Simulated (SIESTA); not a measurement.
The system is AgAu.

```
Au Ag
1.0
     2.93517    0.00000    0.00000
    -1.46758    2.54193    0.00000
     0.00000    0.00000    4.69691
Au Ag
1 1
Direct
  0.66667 0.33333 0.00000
  0.00000 0.00000 0.50000
```

The cell comes from a database or a generator and needn't be the stable form of this composition.

- Program: SIESTA 5.4.2
- Task: relaxation of cell and atoms
- Functional: BLYP
- Potentials or basis: PseudoDojo 0.4 standard (PBE files)
- Basis: DZP (energy shift 0.003 Ry; two zetas on semicore shells)
- Grid cutoff: 800 Ry
- Energy shift: 0.003 Ry
- k mesh: 7 × 7 × 4
- Occupations: fermi-dirac, width 0.05 eV
- Spin: no spin polarisation

At the start: pressure 11.1 GPa; volume 17.52 Å³/atom.

Task: Where does the relaxation end?

Result: Over 9 steps the energy falls by 53.5 meV/atom and the volume is 19.17 Å³/atom (+9.4 %); space group P-6m2 (No. 187, to 0.05 Å).

The path:
```tsv
step	energy change (eV)	largest force (eV/Å)	pressure (GPa)	volume (Å³)
1	0.0000	0.0000	11.11	35.04
2	-0.0143	0.0000	10.21	35.25
3	-0.1046	0.0000	1.15	37.91
4	-0.1062	0.0000	-0.26	38.46
5	-0.0576	0.0001	-5.30	41.00
6	-0.0936	0.0000	-2.83	39.60
7	-0.1066	0.0000	0.14	38.30
8	-0.1064	0.0000	-0.50	38.55
9	-0.1069	0.0000	0.06	38.33
```

Final structure:
```cif
data_structure
_symmetry_space_group_name_H-M 'P 1'
_symmetry_Int_Tables_number 1
_cell_length_a 3.0015
_cell_length_b 3.0015
_cell_length_c 4.9132
_cell_angle_alpha 90.000
_cell_angle_beta 90.000
_cell_angle_gamma 119.999
_cell_volume 38.33
loop_
_atom_site_label
_atom_site_type_symbol
_atom_site_fract_x
_atom_site_fract_y
_atom_site_fract_z
_atom_site_occupancy
Au1 Au 0.66666 0.33334 0.00000 1
Ag1 Ag 0.00000 0.00000 0.50000 1
```

Caveat: short orbitals over semicore shells can move pressures by several GPa; the potentials were made for another functional, which shifts forces and pressure; the basis of atomic orbitals isn't converged, which shifts pressures, moduli and gaps.

Timing: the BLYP cell relaxation behind this (2 atoms in its input) needed 3.5 min of wall time on one thread of Intel Xeon 6975P-C (Granite Rapids). Launch command: `siesta < AgAu.fdf > AgAu.out 2>&1`. The host was shared, so the time is rough.
